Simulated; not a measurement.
# ZnAg (Pm-3m): a series of runs

The runs below take ZnAg through relaxation of cell and atoms, with PBEsol, PBEsol+D3(BJ), PBEsol+D3(BJ)-ATM, PBEsol+D4.

Program: an electronic-structure code. These are calculated values, not measurements. Logs are shortened: lines on timing, memory, paths and dates and some standing lists are left out, and cuts for length are marked.

## (1) Starting point

It takes space group Pm-3m (No. 221, cubic). Conventional cell: a = 3.156 Å, b = 3.156 Å, c = 3.156 Å, α = 90.00°, β = 90.00°, γ = 90.00°. Ag (site symmetry m-3m) is surrounded by 8 Zn at 2.73 Å. Around Zn (site symmetry m-3m) lie 8 Ag at 2.73 Å.

## (2) Relaxation of cell and atoms, PBEsol

File input.yaml:

```yaml
crystal:
  lattice:
    - [3.156, 0.0, 0.0]
    - [0.0, 3.156, 0.0]
    - [0.0, 0.0, 3.156]
  atoms:
    - { symbol: Ag, position: [0.0, 0.0, 0.0] }
    - { symbol: Zn, position: [0.5, 0.5, 0.5] }
hamiltonian:
  xc: pbesol
  pseudopotentials: { kind: paw }
kpoints:
  mp_grid: { grid: [8, 8, 8] }
scf:
  occupations: { method: fermi_dirac, width: 0.05 }
output:
  forces: true
  stress: true
  eigenvalues: true
  write_density: true
  write_potential: true
  elf: true
  volumetric_format: npy
relax:
  f_tol: 0.01
  max_steps: 40
  cell: { stress_tol: 0.05 }
```

Potentials or basis: built-in PAW.

Run with:

```sh
$ dft run input.yaml --threads 2 --pin off --max-ram 5632MiB --backend cpu --events-out ev --progress --plain --runs-dir out
```

Log:

```text
Warning: RAYON_NUM_THREADS=2 ignored (pool sized by the plan → 2); use --threads N
Engine: dft, aarch64-unknown-linux-gnu
Pseudopotentials: kind: paw
Pseudopotential: Ag, paw, valence charge 19, recommended cutoff 420 eV (normal), Ag.paw
Pseudopotential: Zn, paw, valence charge 12, recommended cutoff 420 eV (normal), Zn.paw
Functional definition: PBEsol
  exchange = pbesol_x
  correlation = pbesol_c
Crystal: 2 atoms, lattice volume = 31.435 Å³
Basis set: ecut = 420 eV, 619 PW (Γ), exchange–correlation on 48×48×48 points (8 copies of the dense FFT grid, shifted against one another)
Bands: 20, of which v1, the nominal top of the filled ones, is band 16 counted from 1 (15 counted from 0)
Symmetry: 48 space group operations
Space group: Pm-3m (ITA 221), of the structure as read, at distance tolerance 3.2e-5 Å
k-points: 35 of 512
Non-local potential: Ag, projectors of the file, l = 0: 3, l = 1: 2, l = 2: 2, l = 3: 1
Non-local potential: Zn, projectors of the file, l = 0: 2, l = 1: 2, l = 2: 3, l = 3: 1
PAW form: soft (Blöchl's): semilocal exchange-correlation on the pseudo side does not see the compensation charge
PAW frozen core: Ag, regenerated for the run's functional, and the local potential with it (the file was generated under x = pbe(κ = 0.804, μ = 0.2195149727645171), c = pbe(β = 0.06672455060314922))
PAW frozen core: Zn, regenerated for the run's functional, and the local potential with it (the file was generated under x = pbe(κ = 0.804, μ = 0.2195149727645171), c = pbe(β = 0.06672455060314922))
PAW one-centre angular grid: Ag, 590 points (default); XC on 64 Gauss nodes
PAW one-centre angular grid: Zn, 590 points (default); XC on 64 Gauss nodes
Initial density: superposition of atomic densities (neutral atoms: chi_scale 0, normalization atom), corrected by the library's trained network
Initial wavefunctions: pseudopotential atomic-orbital guess
Functional: x = pbesol(κ = 0.804, μ = 0.12345679012345678), c = pbesol(β = 0.046)
SCF iter   1: F=—  HF=-10803.288009 eV  |F-HF|=—  |Δ(HF+E_count)|=         —  Δρ=7.61e-3  dr2=1.45e-2  ethr=1.77e-3  ⟨swp⟩=5.5  Hψ=2960  notcnv=0
preconditioner: auto → none  [insulator: Δε(μ)=0.299 eV  Ē_g=12.680 eV  σ=0.050 eV  W_gap=0.90  n_scr=6 (ndim 8)  ℏωp=31.8 eV  f_vac=0.000  D(μ)=0.26/eV (n_scr^D=0)  ε∞_Penn≈7.3]
SCF iter   2: F=—  HF=-10803.286062 eV  |F-HF|=—  |Δ(HF+E_count)|=   1.95e-3  Δρ=4.36e-3  dr2=5.28e-3  ethr=4.68e-5  ⟨swp⟩=2.2  Hψ=1607  notcnv=0  defer=14
SCF iter   3: F=—  HF=-10803.284558 eV  |F-HF|=—  |Δ(HF+E_count)|=   1.50e-3  Δρ=9.53e-4  dr2=7.31e-5  ethr=1.70e-5  ⟨swp⟩=2.7  Hψ=1135  notcnv=0  defer=14
SCF iter   4: F=—  HF=-10803.284569 eV  |F-HF|=—  |Δ(HF+E_count)|=   1.16e-5  Δρ=6.11e-4  dr2=5.36e-5  ethr=2.36e-7  ⟨swp⟩=2.0  Hψ=1068  notcnv=0  defer=14
SCF iter   5: F=—  HF=-10803.284559 eV  |F-HF|=—  |Δ(HF+E_count)|=   1.04e-5  Δρ=2.63e-5  dr2=1.20e-7  ethr=1.73e-7  ⟨swp⟩=2.1  Hψ=986  notcnv=0  defer=14
SCF iter   6: F=-10803.284559 eV  HF=-10803.284559 eV  |F-HF|=3.24e-9  |Δ(HF+E_count)|=   3.59e-8  Δρ=1.12e-5  dr2=1.55e-8  ethr=3.23e-10  ⟨swp⟩=8.7  Hψ=4442  notcnv=0
SCF 1 converged in 6 iterations: F = -10803.284559 eV  dr2 = 1.55e-8
relax step   1: F+E_penalty+E_count = -10803.28455905 eV  Δ(F+E_penalty+E_count) = +0.000e0 eV  max|allowed force component| = 3.458e-29 eV/Å  Δτ_max = 0.0000 Å  P = -3.613 GPa  Ω = 31.435 Å³  (6 SCF iters, dr2 threshold 1.00e-7 eV, accepted)
Crystal: 2 atoms, lattice volume = 30.093 Å³
Initial density: handed on by an earlier stage of this run
Initial wavefunctions: those handed on with the density
iter 1 solved again at ethr=3.79e-5 eV; its pass at ethr=3.10e-3 eV (dr2=1.17e-2 eV) is discarded
SCF iter   1: F=—  HF=-10803.300124 eV  |F-HF|=—  |Δ(HF+E_count)|=         —  Δρ=5.51e-3  dr2=1.19e-2  ethr=3.79e-5  ⟨swp⟩=1.0  Hψ=3735  notcnv=0
preconditioner: auto → none  [insulator: Δε(μ)=0.251 eV  Ē_g=13.043 eV  σ=0.050 eV  W_gap=0.85  n_scr=6 (ndim 8)  ℏωp=32.5 eV  f_vac=0.000  D(μ)=0.39/eV (n_scr^D=0)  ε∞_Penn≈7.2]
SCF iter   2: F=—  HF=-10803.298211 eV  |F-HF|=—  |Δ(HF+E_count)|=   1.91e-3  Δρ=4.61e-3  dr2=5.09e-3  ethr=3.79e-5  ⟨swp⟩=2.2  Hψ=1311  notcnv=0
SCF iter   3: F=—  HF=-10803.296820 eV  |F-HF|=—  |Δ(HF+E_count)|=   1.39e-3  Δρ=8.12e-4  dr2=1.12e-4  ethr=1.64e-5  ⟨swp⟩=2.1  Hψ=1098  notcnv=0  defer=5
SCF iter   4: F=—  HF=-10803.296783 eV  |F-HF|=—  |Δ(HF+E_count)|=   3.67e-5  Δρ=4.85e-4  dr2=4.13e-5  ethr=3.60e-7  ⟨swp⟩=2.0  Hψ=1307  notcnv=0  defer=5
SCF iter   5: F=—  HF=-10803.296768 eV  |F-HF|=—  |Δ(HF+E_count)|=   1.49e-5  Δρ=4.84e-5  dr2=3.04e-7  ethr=1.33e-7  ⟨swp⟩=2.0  Hψ=939  notcnv=0  defer=5
SCF iter   6: F=-10803.296768 eV  HF=-10803.296768 eV  |F-HF|=4.56e-9  |Δ(HF+E_count)|=   1.77e-7  Δρ=1.20e-5  dr2=2.59e-8  ethr=6.45e-10  ⟨swp⟩=8.7  Hψ=4590  notcnv=0
SCF 2 converged in 6 iterations: F = -10803.296768 eV  dr2 = 2.59e-8
relax step   2: F+E_penalty+E_count = -10803.29676813 eV  Δ(F+E_penalty+E_count) = -1.221e-2 eV  max|allowed force component| = 1.348e-30 eV/Å  Δτ_max = 0.0000 Å  P = +1.059 GPa  Ω = 30.093 Å³  energy of the carried Pulay correction = +5.911e-4 eV  (6 SCF iters, dr2 threshold 2.00e-7 eV, accepted)
Crystal: 2 atoms, lattice volume = 30.387 Å³
iter 1 solved again at ethr=1.63e-6 eV; its pass at ethr=3.10e-3 eV (dr2=5.07e-4 eV) is discarded
SCF iter   1: F=—  HF=-10803.297708 eV  |F-HF|=—  |Δ(HF+E_count)|=         —  Δρ=1.24e-3  dr2=6.15e-4  ethr=1.63e-6  ⟨swp⟩=2.0  Hψ=3700  notcnv=0
preconditioner: auto → none  [insulator: Δε(μ)=0.278 eV  Ē_g=13.008 eV  σ=0.050 eV  W_gap=0.88  n_scr=6 (ndim 8)  ℏωp=32.3 eV  f_vac=0.000  D(μ)=0.31/eV (n_scr^D=0)  ε∞_Penn≈7.2]
SCF iter   2: F=—  HF=-10803.297610 eV  |F-HF|=—  |Δ(HF+E_count)|=   9.81e-5  Δρ=1.04e-3  dr2=2.60e-4  ethr=1.63e-6  ⟨swp⟩=2.0  Hψ=1199  notcnv=0
SCF iter   3: F=—  HF=-10803.297537 eV  |F-HF|=—  |Δ(HF+E_count)|=   7.35e-5  Δρ=1.85e-4  dr2=6.23e-6  ethr=8.38e-7  ⟨swp⟩=2.1  Hψ=918  notcnv=0
SCF iter   4: F=—  HF=-10803.297524 eV  |F-HF|=—  |Δ(HF+E_count)|=   1.27e-5  Δρ=1.11e-4  dr2=2.21e-6  ethr=2.01e-8  ⟨swp⟩=2.0  Hψ=1222  notcnv=0
SCF iter   5: F=-10803.297523 eV  HF=-10803.297523 eV  |F-HF|=6.73e-9  |Δ(HF+E_count)|=   8.12e-7  Δρ=1.11e-5  dr2=1.67e-8  ethr=6.45e-10  ⟨swp⟩=6.2  Hψ=4353  notcnv=0
SCF 3 converged in 5 iterations: F = -10803.297523 eV  dr2 = 1.67e-8
relax step   3: F+E_penalty+E_count = -10803.29752323 eV  Δ(F+E_penalty+E_count) = -7.551e-4 eV  max|allowed force component| = 2.800e-29 eV/Å  Δτ_max = 0.0000 Å  P = -0.080 GPa  Ω = 30.387 Å³  energy of the carried Pulay correction = +4.594e-4 eV  (5 SCF iters, dr2 threshold 2.00e-7 eV, accepted)
Crystal: 2 atoms, lattice volume = 30.366 Å³
iter 1 solved again at ethr=8.55e-9 eV; its pass at ethr=3.10e-3 eV (dr2=2.65e-6 eV) is discarded
SCF iter   1: F=—  HF=-10803.297539 eV  |F-HF|=—  |Δ(HF+E_count)|=         —  Δρ=8.82e-5  dr2=3.13e-6  ethr=8.55e-9  ⟨swp⟩=2.0  Hψ=3640  notcnv=0
preconditioner: auto → none  [insulator: Δε(μ)=0.274 eV  Ē_g=13.005 eV  σ=0.050 eV  W_gap=0.88  n_scr=6 (ndim 8)  ℏωp=32.3 eV  f_vac=0.000  D(μ)=0.32/eV (n_scr^D=0)  ε∞_Penn≈7.2]
SCF iter   2: F=—  HF=-10803.297538 eV  |F-HF|=—  |Δ(HF+E_count)|=   9.23e-7  Δρ=7.35e-5  dr2=1.30e-6  ethr=8.55e-9  ⟨swp⟩=2.0  Hψ=1186  notcnv=0
SCF iter   3: F=—  HF=-10803.297538 eV  |F-HF|=—  |Δ(HF+E_count)|=   3.56e-7  Δρ=1.19e-5  dr2=2.98e-8  ethr=4.19e-9  ⟨swp⟩=2.1  Hψ=924  notcnv=0
SCF iter   4: F=-10803.297538 eV  HF=-10803.297538 eV  |F-HF|=1.28e-8  |Δ(HF+E_count)|=   1.19e-8  Δρ=8.17e-6  dr2=1.13e-8  ethr=5.20e-11  ⟨swp⟩=6.5  Hψ=3619  notcnv=0
SCF 4 converged in 4 iterations: F = -10803.297538 eV  dr2 = 1.13e-8
relax step   4: F+E_penalty+E_count = -10803.29753789 eV  Δ(F+E_penalty+E_count) = -1.466e-5 eV  max|allowed force component| = 1.104e-29 eV/Å  Δτ_max = 0.0000 Å  P = -0.002 GPa  Ω = 30.366 Å³  energy of the carried Pulay correction = +4.688e-4 eV  (4 SCF iters, dr2 threshold 1.61e-8 eV, accepted)
Initial wavefunctions: pseudopotential atomic-orbital guess (no wavefunctions were taken with the density)
iter 1 solved again at ethr=2.46e-8 eV; its pass at ethr=3.10e-3 eV (dr2=7.64e-6 eV) is discarded
SCF iter   1: F=—  HF=-10803.297045 eV  |F-HF|=—  |Δ(HF+E_count)|=         —  Δρ=7.81e-5  dr2=4.69e-7  ethr=2.46e-8  ⟨swp⟩=3.1  Hψ=4968  notcnv=0
SCF iter   2: F=—  HF=-10803.297035 eV  |F-HF|=—  |Δ(HF+E_count)|=   1.02e-5  Δρ=7.03e-5  dr2=6.64e-7  ethr=1.51e-9  ⟨swp⟩=2.1  Hψ=1163  notcnv=0
SCF iter   3: F=—  HF=-10803.297035 eV  |F-HF|=—  |Δ(HF+E_count)|=   3.48e-8  Δρ=2.17e-5  dr2=8.40e-8  ethr=1.51e-9  ⟨swp⟩=2.0  Hψ=1057  notcnv=0
SCF iter   4: F=—  HF=-10803.297035 eV  |F-HF|=—  |Δ(HF+E_count)|=   7.48e-8  Δρ=7.84e-6  dr2=1.62e-8  ethr=2.71e-10  ⟨swp⟩=2.0  Hψ=1085  notcnv=0
SCF iter   5: F=—  HF=-10803.297035 eV  |F-HF|=—  |Δ(HF+E_count)|=   4.00e-9  Δρ=2.04e-6  dr2=4.67e-10  ethr=5.22e-11  ⟨swp⟩=2.4  Hψ=1043  notcnv=0
SCF iter   6: F=-10803.297035 eV  HF=-10803.297035 eV  |F-HF|=0.00e0  |Δ(HF+E_count)|=  2.73e-10  Δρ=1.57e-7  dr2=2.76e-12  ethr=1.00e-12  ⟨swp⟩=4.1  Hψ=3229  notcnv=0
SCF 5 converged in 6 iterations: F = -10803.297035 eV  dr2 = 2.76e-12
relax step   5: F+E_penalty+E_count = -10803.29703488 eV  Δ(F+E_penalty+E_count) = +5.030e-4 eV  max|allowed force component| = 2.367e-29 eV/Å  Δτ_max = 0.0000 Å  P = +0.007 GPa  Ω = 30.366 Å³  stress off target by 7.07e-3 GPa  SCF on the basis re-selected at this cell (its energy is not comparable with the rows above)  (6 SCF iters)
basis re-selected at this cell: Δ(F+E_penalty+E_count) = +5.030e-4 eV, ΔP = +0.009 GPa vs the last step (what re-selecting the basis moved, of the pressure what is left beyond the Pulay correction that the steps carried, after the strain that the cell walked since its last selection, with what the two solves' SCF thresholds leave and, on support functions, any second-order correction that the steps lacked; it is no measure of the basis error at this ecutwfc). This SCF's stress stands 7.07e-3 GPa from its target on what of the cell is left free (relax.cell.stress_tol is 5.00e-2 GPa) and its largest allowed force component is 2.37e-29 eV/Å (relax.f_tol is 1.00e-2 eV/Å): within both
SCF converged after 6 iterations
Free energy (F): -10803.297035 eV
Harris-Foulkes:  -10803.297035 eV  (|F-HF|=0.00e0)
Internal energy: -10803.293727 eV  (E = F + TS)
E sigma→0 (E₀):  -10803.295381 eV
Entropy (-TS):   -0.003307 eV (-1.654 meV/atom)
Fermi energy:    15.333318 eV
--- Per-component energies (eV) ---
  E_band       = -178.092954
  E_kinetic    = 658.938210
  E_local      = -3687.891562  (includes V_loc(G=0)·N_el)
  E_nonlocal   = 694.673106
  E_hartree    = 1623.806465
  E_xc         = -320.584396
  E_vxc        = -288.492822  (∫ρ·V_xc dr)
  E_paw        = -5622.776809  (= ΣΔE_a)
  E_vpaw       = -802.932732  (= ΣTr[D̂ρ^β])
  E_aug_tail   = -0.000096  (compensation charges beyond the density's cutoff)
  E_ewald      = -4150.578740
  E_core_change = 1.120094  (= ΣΔE_core)
  E_smearing   = -0.003307  (= −TS)
  E_closure    = -0.000000  (closes the sum)
  Σ components = -10803.297035   (vs F -10803.297035, Δ=0.00e0)
--- Forces (eV/Å), atoms counted from 1 ---
  atom   1  Ag    -0.00000000    -0.00000000    -0.00000000
  atom   2  Zn     0.00000000     0.00000000     0.00000000
  max |Σ_I F_I| component: 3.68e-29 eV/Å
--- Stress (GPa, compression-positive) ---
        0.007070      -0.000000      -0.000000
       -0.000000       0.007070       0.000000
       -0.000000       0.000000       0.007070
  P = ⅓ Tr σ = 0.0071 GPa (0.071 kbar)
--- Band table (eV; the first three rows and the last of 35) ---
  k-point 0: bands = ["-77.0836", "-40.5600", "-40.5600", "-40.5600", "5.7830", "7.5333", "7.5333", "8.1987", "8.1987", "8.1987", "10.0201", "10.0201", "11.2169", "11.2169", "11.2169", "20.9227", "20.9227", "20.9227", "26.2943", "26.8156"]
  k-point 1: bands = ["-77.0833", "-40.5651", "-40.5596", "-40.5596", "6.0467", "7.5874", "7.6080", "8.1947", "8.1947", "8.2207", "9.9789", "10.0794", "11.0738", "11.0738", "11.1948", "19.1520", "21.3721", "21.3721", "26.5479", "26.7812"]
  k-point 2: bands = ["-77.0827", "-40.5775", "-40.5587", "-40.5587", "6.7929", "7.7278", "7.8002", "8.1877", "8.1877", "8.2752", "9.8694", "10.2262", "10.7511", "10.7511", "11.1400", "16.3757", "22.6123", "22.6123", "26.6853", "26.7514"]
  k-point 34: bands = ["-77.0782", "-40.5887", "-40.5887", "-40.5887", "7.9106", "7.9106", "7.9106", "8.5381", "8.5381", "9.1711", "9.1711", "9.1711", "11.6251", "11.6251", "17.3414", "19.6846", "19.6846", "19.6846", "20.4063", "20.4063"]
--- Relaxed structure (4 steps of the walk, 4 accepted, 1 SCFs on fresh bases) ---
  F+E_penalty+E_count = -10803.29703488 eV   max|allowed force component| = 2.367e-29 eV/Å   (the final SCF, on the basis selected at the relaxed cell)
  cell:  # Å, volume = 30.3657 Å³
    - [3.1198085418774135, 1.0030885127016852e-34, -3.2299450108994262e-34]
    - [-4.132724672330944e-34, 3.1198085418774135, -6.419766481290786e-35]
    - [1.9058681741332024e-34, -6.419766481290786e-35, 3.1198085418774135]
  atoms:
    - { symbol: Ag, position: [-8.185518894293629e-38, -3.178353969277458e-37, 3.468835314492279e-48] }
    - { symbol: Zn, position: [0.49999999999999994, 0.49999999999999994, 0.49999999999999994] }
```

It took 4.1 s on 2 threads of Arm Neoverse V2, shared host; peak memory 0.31 GiB.

Results:

```
Free energy                            : -10803.2970 eV
Relaxed volume                         : 15.18 Å³/atom
Relaxed cell                           : a = 3.120 Å, b = 3.120 Å, c = 3.120 Å, α = 90.00°, β = 90.00°, γ = 90.00°
Space group after relaxing (to 0.05 Å) : Pm-3m (No. 221)
Energy gained by relaxing              : 6.2 meV/atom
Ionic steps                            : 5
Pressure after relaxing                : 0.0 GPa
Band gap on the k mesh                 : none (metal or under the smearing width)
```

Step by step:
```csv
step,energy change (eV),largest force (eV/Å),volume (Å³)
1,0.0000,0.0000,31.43
2,-0.0122,0.0000,30.09
3,-0.0130,0.0000,30.39
4,-0.0130,0.0000,30.37
5,-0.0125,0.0000,30.37
```

Final structure:
```
Ag Zn
1.0
     3.11981    0.00000    0.00000
     0.00000    3.11981    0.00000
     0.00000    0.00000    3.11981
Ag Zn
1 1
Cartesian
  0.0000 0.0000 0.0000
  1.5599 1.5599 1.5599
```

Caveat: the plane-wave basis is chosen anew once the cell has moved, so the energies of steps on either side of that aren't comparable; the PAW data sets come from PBE, with cores solved anew for the run's functional, which leaves a small shift of forces and pressure.

## (3) Relaxation of cell and atoms, PBEsol+D3(BJ)

Changes to input.yaml since step 2:

```diff
@@ -11,2 +11,3 @@
   pseudopotentials: { kind: paw }
+  dispersion: d3bj
 kpoints:
@@ -19,6 +20,2 @@
   eigenvalues: true
-  write_density: true
-  write_potential: true
-  elf: true
-  volumetric_format: npy
 relax:
```

Potentials or basis: built-in PAW.

Run with:

```sh
$ dft run input.yaml --threads 2 --pin off --max-ram 5632MiB --backend cpu --events-out ev --progress --plain --runs-dir out
```

Wall time 4.2 s (2 threads of Arm Neoverse V2, shared host); peak memory 0.31 GiB.

Results (log left out):

| Property | Result |
| --- | --- |
| Free energy | -10804.2749 eV |
| Relaxed volume | 14.54 Å³/atom |
| Relaxed cell | a = 3.075 Å, b = 3.075 Å, c = 3.075 Å, α = 90.00°, β = 90.00°, γ = 90.00° |
| Space group after relaxing (to 0.05 Å) | Pm-3m (No. 221) |
| Energy gained by relaxing | 33.7 meV/atom |
| Ionic steps | 5 |
| Pressure after relaxing | 0.0 GPa |
| Band gap on the k mesh | none (metal or under the smearing width) |

The path:
```
step  energy change (eV)  largest force (eV/Å)  volume (Å³)
   1              0.0000                0.0000        31.43
   2             -0.0614                0.0000        28.36
   3             -0.0683                0.0000        29.20
   4             -0.0686                0.0000        29.08
   5             -0.0674                0.0000        29.08
```

Final structure:
```
Ag Zn
1.0
     3.07506    0.00000    0.00000
     0.00000    3.07506    0.00000
     0.00000    0.00000    3.07506
Ag Zn
1 1
Direct
  0.00000 0.00000 0.00000
  0.50000 0.50000 0.50000
```

Levels at points of the mesh, in eV from the Fermi level:
```csv
k point,band 13,band 14,band 15,band 16,band 17,band 18
"(0.00, 0.00, 0.00)",-4.19,-4.19,-4.19,5.70,5.70,5.70
"(0.00, 0.00, -0.50)",-5.16,-5.16,-4.37,-2.42,11.33,11.34
"(0.00, -0.50, -0.50)",-4.38,-3.80,-1.68,-1.68,2.05,2.74
"(-0.50, -0.50, -0.50)",-3.76,-3.76,2.19,4.44,4.44,4.44
```

Caveat: the plane-wave basis is chosen anew once the cell has moved, so the energies of steps on either side of that aren't comparable; pairwise dispersion overbinds metals, which lowers pressure and volume; the PAW data sets come from PBE, with cores solved anew for the run's functional, which leaves a small shift of forces and pressure.

[end of part 1 of 2]
